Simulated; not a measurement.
Write a Python script for the program's Python interface that makes a convergence test of the k-point mesh of LaTe₂, space group P4/nmm. Settings (first run): PBEsol, PAW, cutoff 420 eV, 2×2×1 k-points, Fermi-Dirac smearing of 0.1 eV, D4 dispersion. The script varies spacing (1/A): 1.0, 0.6, 0.4, 0.3.

```yaml
crystal:
  lattice:
    - [4.55600, 0.00000, 0.00000]
    - [0.00000, 4.55600, 0.00000]
    - [0.00000, 0.00000, 9.17600]
  atoms:
    - { symbol: La, position: [0.50000, 0.00000, 0.27500] }
    - { symbol: La, position: [0.00000, 0.50000, 0.72500] }
    - { symbol: Te, position: [0.00000, 0.00000, 0.00000] }
    - { symbol: Te, position: [0.50000, 0.50000, 0.00000] }
    - { symbol: Te, position: [0.50000, 0.00000, 0.63800] }
    - { symbol: Te, position: [0.00000, 0.50000, 0.36200] }
```

`kconv_late2.py`
```python
"""Convergence of LaTe2 with the k-point mesh."""

import dft as az
import pandas as pd

XC = "pbesol"
VDW = "d4"
CUTOFF_EV = 420
SMEARING_WIDTH = 0.1

structure = (
    az.Lattice.from_parameters(4.556, 4.556, 9.176, alpha=90.0, beta=90.0, gamma=90.0)
    .atom("La", (0.5, 0.0, 0.275))
    .atom("La", (0.0, 0.5, 0.725))
    .atom("Te", (0.0, 0.0, 0.0))
    .atom("Te", (0.5, 0.5, 0.0))
    .atom("Te", (0.5, 0.0, 0.638))
    .atom("Te", (0.0, 0.5, 0.362))
)

model = (
    structure.calculation()
    .functional(XC, dispersion=VDW)
    .pseudopotentials("paw")
    .basis(CUTOFF_EV)  # plane waves up to this kinetic energy
    .occupations(az.OccupationsMethod.FERMI_DIRAC, width=SMEARING_WIDTH)
)

rows = []
for value in [1.0, 0.6, 0.4, 0.3]:
    r = model.kpoints(spacing=value).run().report
    rows.append((value, r["free_energy_ev"] / len(r["lattice"]["sites"]), r["n_iterations"], r["n_kpoints"]))

table = pd.DataFrame(rows, columns=["spacing (1/A)", "F/atom (eV)", "iterations", "k-points"])
print(table.round(5).to_string(index=False))

# differences from the last row
for row in rows[:-1]:
    shift = 1000 * (row[1] - rows[-1][1])
    print(f"{row[0]}: {shift:+.2f} meV/atom" + ("  (within 1 meV)" if abs(shift) < 1 else ""))
```

```console
$ python kconv_late2.py
 spacing (1/A)  F/atom (eV)  iterations  k-points
           1.0  -6656.55124           9         3
           0.6  -6656.43208           9         6
           0.4  -6656.44082           7        12
           0.3  -6656.45148           9        12
1.0: -99.77 meV/atom
0.6: +19.40 meV/atom
0.4: +10.66 meV/atom
```

Dispersion corrections can be off by several per cent in the lattices of metals, and by several GPa in the pressure at a fixed cell. The structure is a deposited one; some such entries were measured under pressure or heat, so a shift against it needn't be the functional's error alone. Shifts are counted from the finest mesh, which is itself no proven limit. Hardware and time: 20 s on 1 thread of Arm Neoverse V1 (shared host), peak memory 0.56 GiB.
